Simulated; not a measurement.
# YbAs (Fm-3m): equation of state

An exercise on one series of results from a longer session: the logs are not shown, and one member is left open.

Computed with an electronic-structure code (DFT PBE+U (U_eff = 6 eV on Yb 4f), scalar-relativistic, plane waves, PAW, unless a step's input says otherwise).

These runs use a low cutoff (300 eV) and a coarse mesh on purpose, to show what cheap settings give: their numbers aren't properties of the material.

## The structure to begin with

Symmetry: Fm-3m, No. 225, cubic system. Conventional cell: a = 5.909 Å, b = 5.909 Å, c = 5.909 Å, α = 90.00°, β = 90.00°, γ = 90.00°. Yb (site symmetry m-3m) is surrounded by 6 As at 2.95 Å. Around As (site symmetry m-3m) lie 6 Yb at 2.95 Å.

As a file:

```
CELL_PARAMETERS angstrom
0.00000 2.95435 2.95435
2.95435 0.00000 2.95435
2.95435 2.95435 0.00000
ATOMIC_POSITIONS crystal
Yb 0.00000 0.00000 0.00000
As 0.50000 0.50000 0.50000
```

An earlier run at PBE+U (U_eff = 6 eV on Yb 4f) left this cell at 25.786 Å³/atom and 0.02 GPa (6×6×6 mesh).

Volume factors to run: 0.980, 1.020, 0.960, 1.040.

Set-up of the first run:

input.yaml reads:

```yaml
crystal:
  lattice:
    - [0.0, 2.9345234252, 2.9345234252]
    - [2.9345234252, 0.0, 2.9345234252]
    - [2.9345234252, 2.9345234252, 0.0]
  atoms:
    - { symbol: Yb, position: [0.0, 0.0, 0.0], spin: 0.05 }
    - { symbol: As, position: [0.5, 0.5, 0.5] }
basis:
  ecutwfc: 300
  ecutrho_ratio: 4
kpoints:
  mp_grid: { grid: [6, 6, 6] }
hamiltonian:
  xc: pbe
  hubbard:
    sites:
      - { species: Yb, l: f, u_eff: 6.0, starting_ns: start.occupation_matrices }
    ns_hold: { iters: 6 }
scf:
  occupations: { method: gaussian, width: 0.05 }
  lower_state_search: "off"
output:
  forces: true
  stress: true
  eigenvalues: true
  populations: true
  hubbard: { sites: [{ species: Yb, l: f }] }
magnetization:
  spin_polarized: true
```

start.occupation_matrices holds the open shells' occupation matrices from the neighbouring geometry.

On the command line:

```
$ dft run input.yaml --threads 1 --pin off --max-ram 2560MiB --backend cpu --events-out ev --progress --plain --runs-dir out
```

Among the steps run: Scaling the volume by 0.980; Volume × 1.020; Scaling the volume by 0.960; At 1.040 of the relaxed volume.

One of the session's tables, all rows but one given; the rest of the session is left out.

It belongs to the step «Energy and pressure against volume». 

```
volume (Å³/atom)  energy (meV/atom)  pressure (GPa)
          24.755               6.59            2.03
          25.270                  ?               ?
          25.786               0.55            0.02
          26.302               0.00           -0.86
          26.818               6.87           -1.60
```

Estimate the missing values for volume (Å³/atom) = 25.270.

Worked estimate for «energy (meV/atom)». A straight line through the neighbours (24.755, 6.59) and (25.786, 0.55) gives 6.59 + (0.55 − 6.59) × (25.270 − 24.755) / (25.786 − 24.755) = 3.57; a parabola fitted to 3 rows on both sides gives 2.75.

**Answer.** energy (meV/atom): 3.34; pressure (GPa): 1.01. In «energy (meV/atom)» the line misses by +0.23 and the parabola by -0.59.

Caveats from the session: Warnings in the runs' records: cutoff below recommended, seeded moment not kept, filled band counts differ across k points, stability check not made.

Timing: 5 of the runs behind this (inputs of 2 atoms) needed 4.4 to 17 s of wall time each (median 4.8 s), on one thread of Arm Neoverse V1. The hosts were shared, and the program was a development build.
